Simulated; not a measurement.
# LaHg (Pm-3m): convergence with k mesh

Aim: find how far k mesh must go before the results for LaHg settle, at LDA. This setting moves, with any that are tied to it; all else stays.

Program: an electronic-structure code. These are calculated values, not measurements. Logs are shortened: lines on timing, memory, paths and dates and some standing lists are left out, and cuts for length are marked.

## (1) Starting point

The structure is cubic, space group Pm-3m (No. 221). The conventional cell has a = 3.864 Å, b = 3.864 Å, c = 3.864 Å, α = 90.00°, β = 90.00°, γ = 90.00°. Around Hg (site symmetry m-3m) lie 8 La at 3.35 Å. La (site symmetry m-3m) is surrounded by 8 Hg at 3.35 Å.

## (2) With k mesh 2 × 2 × 2

input.yaml reads:

```yaml
crystal:
  lattice:
    - [3.864, 0.0, 0.0]
    - [0.0, 3.864, 0.0]
    - [0.0, 0.0, 3.864]
  atoms:
    - { symbol: Hg, position: [0.0, 0.0, 0.0] }
    - { symbol: La, position: [0.5, 0.5, 0.5] }
hamiltonian:
  xc: lda
  pseudopotentials: { kind: paw }
kpoints:
  mp_grid: { grid: [2, 2, 2] }
scf:
  occupations: { method: gaussian, width: 0.1 }
output:
  forces: true
  stress: true
  eigenvalues: true
```

Potentials or basis: built-in PAW.

On the command line:

```bash
> dft run input.yaml --threads 2 --pin off --max-ram 5632MiB --backend cpu --events-out ev --progress --plain --runs-dir out
```

Run time: 0.5 s. Hardware: 2 threads of Arm Neoverse V1, shared host; peak memory 0.28 GiB.

Results:

```
Free energy            : -19600.0918 eV
Pressure               : -6.6 GPa
Band gap on the k mesh : none (metal or under the smearing width)
```

## (3) With k mesh 3 × 3 × 3

input.yaml, as its differences from that of step 2:

```diff
@@ -12,3 +12,3 @@
 kpoints:
-  mp_grid: { grid: [2, 2, 2] }
+  mp_grid: { grid: [3, 3, 3] }
 scf:
```

Potentials or basis: built-in PAW.

On the command line:

```bash
> dft run input.yaml --threads 2 --pin off --max-ram 5632MiB --backend cpu --events-out ev --progress --plain --runs-dir out
```

Run time: 0.48 s. Hardware: 2 threads of Arm Neoverse V1, shared host; peak memory 0.28 GiB.

What came out:

```
Free energy            : -19599.8750 eV
Pressure               : -5.2 GPa
Band gap on the k mesh : none (metal or under the smearing width)
```

## (4) With k mesh 4 × 4 × 4

input.yaml, as its differences from that of step 3:

```diff
@@ -12,3 +12,3 @@
 kpoints:
-  mp_grid: { grid: [3, 3, 3] }
+  mp_grid: { grid: [4, 4, 4] }
 scf:
```

On the command line:

```bash
> dft run input.yaml --threads 2 --pin off --max-ram 5632MiB --backend cpu --events-out ev --progress --plain --runs-dir out
```

Wall time 0.62 s (2 threads of Arm Neoverse V1, shared host); peak memory 0.29 GiB.

Results:

```
Free energy            : -19599.7199 eV
Pressure               : -4.0 GPa
Band gap on the k mesh : none (metal or under the smearing width)
```

## (5) With k mesh 5 × 5 × 5

input.yaml, as its differences from that of step 4:

```diff
@@ -12,3 +12,3 @@
 kpoints:
-  mp_grid: { grid: [4, 4, 4] }
+  mp_grid: { grid: [5, 5, 5] }
 scf:
```

On the command line:

```bash
> dft run input.yaml --threads 2 --pin off --max-ram 5632MiB --backend cpu --events-out ev --progress --plain --runs-dir out
```

Wall time 0.62 s (2 threads of Arm Neoverse V1, shared host); peak memory 0.29 GiB.

Results:

```
Free energy            : -19599.7021 eV
Pressure               : -3.5 GPa
Band gap on the k mesh : none (metal or under the smearing width)
```

## (6) With k mesh 6 × 6 × 6

input.yaml, as its differences from that of step 5:

```diff
@@ -12,3 +12,3 @@
 kpoints:
-  mp_grid: { grid: [5, 5, 5] }
+  mp_grid: { grid: [6, 6, 6] }
 scf:
```

Potentials or basis: built-in PAW.

On the command line:

```bash
> dft run input.yaml --threads 2 --pin off --max-ram 5632MiB --backend cpu --events-out ev --progress --plain --runs-dir out
```

It took 0.85 s on 2 threads of Arm Neoverse V1, shared host; peak memory 0.31 GiB.

Results (log left out):

```yaml
Free_energy: -19599.6887 eV
Pressure: -3.2 GPa
Band_gap_on_the_k_mesh: none (metal or under the smearing width)
```

## (7) With k mesh 8 × 8 × 8

input.yaml, as its differences from that of step 6:

```diff
@@ -12,3 +12,3 @@
 kpoints:
-  mp_grid: { grid: [6, 6, 6] }
+  mp_grid: { grid: [8, 8, 8] }
 scf:
```

On the command line:

```bash
> dft run input.yaml --threads 2 --pin off --max-ram 5632MiB --backend cpu --events-out ev --progress --plain --runs-dir out
```

Run time: 1.3 s. Hardware: 2 threads of Arm Neoverse V1, shared host; peak memory 0.34 GiB.

It converged, with:

| Item | Value |
| --- | --- |
| Free energy | -19599.6732 eV |
| Pressure | -2.9 GPa |
| Band gap on the k mesh | none (metal or under the smearing width) |

## (8) With k mesh 10 × 10 × 10

input.yaml, as its differences from that of step 7:

```diff
@@ -12,3 +12,3 @@
 kpoints:
-  mp_grid: { grid: [8, 8, 8] }
+  mp_grid: { grid: [10, 10, 10] }
 scf:
```

On the command line:

```bash
> dft run input.yaml --threads 2 --pin off --max-ram 5632MiB --backend cpu --events-out ev --progress --plain --runs-dir out
```

Wall time 1.8 s (2 threads of Arm Neoverse V1, shared host); peak memory 0.35 GiB.

It converged, with:

- Free energy: -19599.6737 eV
- Pressure: -3.0 GPa
- Band gap on the k mesh: none (metal or under the smearing width)

## (9) With k mesh 11 × 11 × 11

input.yaml, as its differences from that of step 8:

```diff
@@ -12,3 +12,3 @@
 kpoints:
-  mp_grid: { grid: [10, 10, 10] }
+  mp_grid: { grid: [11, 11, 11] }
 scf:
```

Potentials or basis: built-in PAW.

On the command line:

```bash
> dft run input.yaml --threads 2 --pin off --max-ram 5632MiB --backend cpu --events-out ev --progress --plain --runs-dir out
```

The log of the run:

```text
Warning: RAYON_NUM_THREADS=2 ignored (pool sized by the plan → 2); use --threads N
Engine: dft, aarch64-unknown-linux-gnu
Pseudopotentials: kind: paw
Pseudopotential: Hg, paw, valence charge 20, recommended cutoff 420 eV (normal), Hg.paw
Pseudopotential: La, paw, valence charge 11, recommended cutoff 420 eV (normal), La.paw
Functional definition: SPW92
  exchange = slater_x
  correlation = pw_c
Crystal: 2 atoms, lattice volume = 57.691 Å³
Basis set: ecut = 420 eV, 1141 PW (Γ)
Bands: 20, of which v1, the nominal top of the filled ones, is band 16 counted from 1 (15 counted from 0)
Symmetry: 48 space group operations
Space group: Pm-3m (ITA 221), of the structure as read, at distance tolerance 3.9e-5 Å
k-points: 56 of 1331
Non-local potential: Hg, projectors of the file, l = 0: 3, l = 1: 2, l = 2: 2, l = 3: 1
Non-local potential: La, projectors of the file, l = 0: 3, l = 1: 2, l = 2: 2, l = 3: 3
PAW form: soft (Blöchl's): semilocal exchange-correlation on the pseudo side does not see the compensation charge
PAW frozen core: Hg, regenerated for the run's functional, and the local potential with it (the file was generated under x = pbe(κ = 0.804, μ = 0.2195149727645171), c = pbe(β = 0.06672455060314922))
PAW frozen core: La, regenerated for the run's functional, and the local potential with it (the file was generated under x = pbe(κ = 0.804, μ = 0.2195149727645171), c = pbe(β = 0.06672455060314922))
PAW one-centre angular grid: Hg, 590 points (default); XC on 64 Gauss nodes
PAW one-centre angular grid: La, 590 points (default); XC on 64 Gauss nodes
Initial density: superposition of atomic densities (neutral atoms: chi_scale 0, normalization atom), corrected by the library's trained network
Initial wavefunctions: pseudopotential atomic-orbital guess
Functional: x = slater, c = lda
SCF iter   1: F=—  HF=-19599.678305 eV  |F-HF|=—  |Δ(HF+E_count)|=         —  Δρ=5.64e-3  dr2=9.45e-3  ethr=1.77e-3  ⟨swp⟩=4.2  Hψ=4469  notcnv=0
preconditioner: auto → Kerker (q_TF=auto, 2.460 Å⁻¹)  [metal: Δε(μ)=0.025 eV  Ē_g=9.848 eV  σ=0.100 eV  W_gap=0.14  n_scr=18 (ndim 8)  ℏωp=22.4 eV  f_vac=0.000  D(μ)=3.61/eV (n_scr^D=32)]
SCF iter   2: F=—  HF=-19599.675491 eV  |F-HF|=—  |Δ(HF+E_count)|=   2.81e-3  Δρ=2.75e-3  dr2=2.38e-3  ethr=3.05e-5  ⟨swp⟩=2.1  Hψ=2536  notcnv=0
SCF iter   3: F=—  HF=-19599.674754 eV  |F-HF|=—  |Δ(HF+E_count)|=   7.37e-4  Δρ=4.75e-4  dr2=1.62e-4  ethr=7.67e-6  ⟨swp⟩=2.2  Hψ=1777  notcnv=0
SCF iter   4: F=—  HF=-19599.674720 eV  |F-HF|=—  |Δ(HF+E_count)|=   3.40e-5  Δρ=8.62e-5  dr2=6.03e-6  ethr=5.23e-7  ⟨swp⟩=2.0  Hψ=1791  notcnv=0
SCF iter   5: F=—  HF=-19599.674731 eV  |F-HF|=—  |Δ(HF+E_count)|=   1.03e-5  Δρ=2.46e-5  dr2=2.44e-7  ethr=1.95e-8  ⟨swp⟩=2.0  Hψ=1727  notcnv=0
SCF iter   6: F=-19599.674731 eV  HF=-19599.674731 eV  |F-HF|=3.64e-11  |Δ(HF+E_count)|=   4.75e-9  Δρ=5.38e-6  dr2=1.36e-8  ethr=3.23e-10  ⟨swp⟩=7.7  Hψ=5431  notcnv=0
SCF 1 converged in 6 iterations: F = -19599.674731 eV  dr2 = 1.36e-8
SCF converged after 6 iterations
Free energy (F): -19599.674731 eV
Harris-Foulkes:  -19599.674731 eV  (|F-HF|=3.64e-11)
Internal energy: -19599.656532 eV  (E = F + TS)
E sigma→0 (E₀):  -19599.665631 eV
Entropy (-TS):   -0.018199 eV (-9.099 meV/atom)
Fermi energy:    13.302077 eV
--- Per-component energies (eV) ---
  E_band       = -453.117103
  E_kinetic    = 796.702931
  E_local      = -3309.950952  (includes V_loc(G=0)·N_el)
  E_nonlocal   = 177.356247
  E_hartree    = 1403.541937
  E_xc         = -358.155975
  E_vxc        = -410.499541  (∫ρ·V_xc dr)
  E_paw        = -14898.176955  (= ΣΔE_a)
  E_vpaw       = -513.808388  (= ΣTr[D̂ρ^β])
  E_aug_tail   = 0.000842  (compensation charges beyond the density's cutoff)
  E_ewald      = -3411.873416
  E_core_change = 0.898809  (= ΣΔE_core)
  E_smearing   = -0.018199  (= −TS)
  E_closure    = 0.000000  (closes the sum)
  Σ components = -19599.674731   (vs F -19599.674731, Δ=0.00e0)
--- Forces (eV/Å), atoms counted from 1 ---
  atom   1  Hg     0.00000000    -0.00000000     0.00000000
  atom   2  La     0.00000000    -0.00000000    -0.00000000
  max |Σ_I F_I| component: 1.24e-29 eV/Å
--- Stress (GPa, compression-positive) ---
       -3.057034       0.000000       0.000000
       -0.000000      -3.057034       0.000000
        0.000000       0.000000      -3.057034
  P = ⅓ Tr σ = -3.0570 GPa (-30.570 kbar)
--- Band table (eV; the first three rows and the last of 56) ---
  k-point 0: bands = ["-102.2234", "-50.4875", "-50.4875", "-50.4875", "-19.8189", "-3.1962", "-3.1962", "-3.1962", "5.7385", "5.7385", "6.1554", "6.1554", "6.1554", "6.2440", "13.2576", "13.2576", "14.6271", "14.6271", "14.6271", "14.7260"]
  k-point 1: bands = ["-102.2234", "-50.4876", "-50.4875", "-50.4875", "-19.8150", "-3.2555", "-3.1929", "-3.1929", "5.7475", "5.7775", "6.1542", "6.1542", "6.1583", "6.3720", "13.2477", "13.2947", "14.5558", "14.6194", "14.6194", "14.7209"]
  k-point 2: bands = ["-102.2234", "-50.4878", "-50.4875", "-50.4875", "-19.8045", "-3.4095", "-3.1840", "-3.1840", "5.7717", "5.8806", "6.1516", "6.1516", "6.1660", "6.7385", "13.2018", "13.2207", "14.4157", "14.5857", "14.5857", "14.7069"]
  k-point 55: bands = ["-102.2234", "-50.4885", "-50.4885", "-50.4885", "-19.6819", "-3.6647", "-3.6647", "-3.6641", "6.0822", "6.1079", "6.1079", "6.4806", "6.4806", "9.9474", "11.2528", "11.2528", "11.7923", "14.7468", "14.7468", "14.7510"]
```

It took 1.8 s on 2 threads of Arm Neoverse V1, shared host; peak memory 0.35 GiB.

What came out:

```yaml
Free_energy: -19599.6747 eV
Pressure: -3.1 GPa
Band_gap_on_the_k_mesh: none (metal or under the smearing width)
```

## (10) The series at a glance

```tsv
k mesh	energy less the tightest run, at zero smearing (meV/atom)	pressure (GPa)	SCF cycles	CPU time (s)	peak memory (GiB)
2 × 2 × 2	-200.79	-6.55	7	0.84	0.28
3 × 3 × 3	-102.34	-5.20	6	0.8	0.28
4 × 4 × 4	-25.15	-4.00	6	1.1	0.29
5 × 5 × 5	-16.45	-3.49	6	1.1	0.29
6 × 6 × 6	-9.07	-3.21	6	1.6	0.31
8 × 8 × 8	0.56	-2.94	6	2.4	0.34
10 × 10 × 10	0.33	-3.01	6	3.5	0.35
11 × 11 × 11	0.00	-3.06	6	3.5	0.35
```

Against the tightest run, the energy stays within 1 meV/atom from 8 × 8 × 8 on; the pressure stays within 0.1 GPa from 10 × 10 × 10 on. Meshes of other sizes hit other points, so gaps and Fermi surfaces needn't settle smoothly. The tightest run that finished is the yardstick and may itself not be fully converged.

Caveats: the PAW data sets come from PBE, with cores solved anew for the run's functional, which leaves a small shift of forces and pressure.
